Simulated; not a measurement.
# Questions on the electronic state of Sr$_{2}$RuO$_{4}$

The cell (7 atoms) is Sr$_{2}$RuO$_{4}$ as a measured crystal structure (space group I4/mmm). Source: COD entry 1008660, which need not be the ambient phase.

```
Sr Ru O
1.0
    -1.93179    1.93179    6.35775
     1.93179   -1.93179    6.35775
     1.93179    1.93179   -6.35775
Sr Ru O
2 1 4
Direct
  0.35260 0.35260 0.00000
  0.64740 0.64740 0.00000
  0.00000 0.00000 0.00000
  0.50000 0.00000 0.50000
  0.00000 0.50000 0.50000
  0.16250 0.16250 0.00000
  0.83750 0.83750 0.00000
```

Numbers behind element symbols give the atom's place in this list.

Level of theory: DFT, PBE, PAW, plane waves, scalar-relativistic.

| Setting | Value |
| --- | --- |
| Plane-wave cutoff | 420 eV |
| k-point mesh | 5×5×7 (Γ-centred) |
| Occupations | Fermi–Dirac smearing, 0.03 eV |

Site moments are integrals over atomic spheres and don't add up to the total.

A small moment in a metal is sensitive to the mesh and the smearing. With one magnetic atom in the cell its copies can only be parallel; orders in a larger cell may lie lower.

The mesh is too coarse to rank close states of a metal with certainty: differences of some tens of meV/atom may change, at times in sign. The mesh has less symmetry than the lattice, which lowers the symmetry of the run.

States within about 5 meV/atom are too close for this mesh, smearing and search to settle their order. “Lowest” means lowest among the runs made in this cell.

In a plain SCF nothing is tried after convergence. Ends within 0.2 meV/atom and 0.1 μB count as one state.

Problem. Which state comes out lowest among 8 converged runs with various starts and settings? Give the order, the site moments and the gap.

Solution. Spin-polarised, site moments Ru3 0.30 μB, total 0.57 μB per cell, no gap on the k-mesh. A state of another order (non-magnetic (no spin polarisation)) lies only 1.1 meV/atom higher.

Problem. How much higher is the free energy without spin polarisation?

Solution. 1.1 meV/atom (0.01 eV per cell); the unpolarised solution has no gap on the mesh and a pressure of 3.1 GPa against 3.3 GPa.

Machine: 2 threads of Arm Neoverse V1, on a shared host.

Problem. About how long does the run “the moments in brackets, symmetry off, plain SCF [Ru3 2.00 μB]” take there, and how much memory does it need?

Solution. 70 s, 0.66 GiB (19 iterations, 88 k-points after symmetry).
